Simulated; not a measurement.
**AlCu3: do energies and stresses tell the same story?**

Theory: DFT PBE, scalar-relativistic, plane waves, PAW.

Plane waves to 420 eV, a k mesh through Γ of 12×12×12 on the computed 4-atom cell and Gaussian smearing (0.10 eV); no spin polarisation.

Relaxed cell: Fm-3m, a = 5.854 Å, b = 5.854 Å, c = 5.854 Å, α = 90.00°, β = 90.00°, γ = 90.00°, 4 atoms in the primitive cell. Whether it is the stable form of this composition wasn't checked.

Energies at zero smearing and pressures from the stress tensor, at volumes with shape and atoms relaxed:
```csv
V (Å³/atom),E − E(first) (meV/atom),P (GPa)
11.036,0.00,22.94
11.412,-45.06,15.63
11.788,-74.36,9.50
12.165,-90.43,4.33
12.541,-95.35,-0.01
12.917,-90.90,-3.67
13.293,-78.57,-6.74
13.795,-52.02,-10.07
```

Task: Check P = −dE/dV between neighbouring volumes, and get the bulk modulus from the pressures alone.

Result: With 1 eV/Å³ = 160.2 GPa:
```json
{"middle V (Å³/atom)": "11.224", "−ΔE/ΔV (GPa)": "19.187", "mean P (GPa)": "19.285"}
{"middle V (Å³/atom)": "11.600", "−ΔE/ΔV (GPa)": "12.481", "mean P (GPa)": "12.565"}
{"middle V (Å³/atom)": "11.976", "−ΔE/ΔV (GPa)": "6.843", "mean P (GPa)": "6.915"}
{"middle V (Å³/atom)": "12.353", "−ΔE/ΔV (GPa)": "2.097", "mean P (GPa)": "2.161"}
{"middle V (Å³/atom)": "12.729", "−ΔE/ΔV (GPa)": "-1.895", "mean P (GPa)": "-1.838"}
{"middle V (Å³/atom)": "13.105", "−ΔE/ΔV (GPa)": "-5.253", "mean P (GPa)": "-5.201"}
{"middle V (Å³/atom)": "13.544", "−ΔE/ΔV (GPa)": "-8.478", "mean P (GPa)": "-8.404"}
```

The two differ by 0.10 GPa at most. The mean of two end pressures misses the average over a step by about ΔV² P″/12, up to 0.10 GPa here; with that taken off 0.01 GPa remains. Around V = 12.541 Å³/atom, the two neighbours give B = −V ΔP/ΔV = 12.541 × 8.00 / 0.752 = 133.3 GPa, against B0 = 132.7 GPa from the Birch–Murnaghan fit of the energies.

Wall times with 4 atoms in the input, where recorded: PBE single point (8 runs), 5.9 to 68 s each on one thread of Intel Xeon Platinum 8259CL (Skylake/Cascade Lake); PBE cell relaxation, 19 s on one thread of Intel Xeon 6975P-C (Granite Rapids). Launch command: `dft run input.yaml --threads 1 --pin off --max-ram 2560MiB --backend cpu --events-out ev --progress --plain --runs-dir out`. This isn't a like-for-like benchmark. The hosts were shared, so the times are rough. The program was a development build.
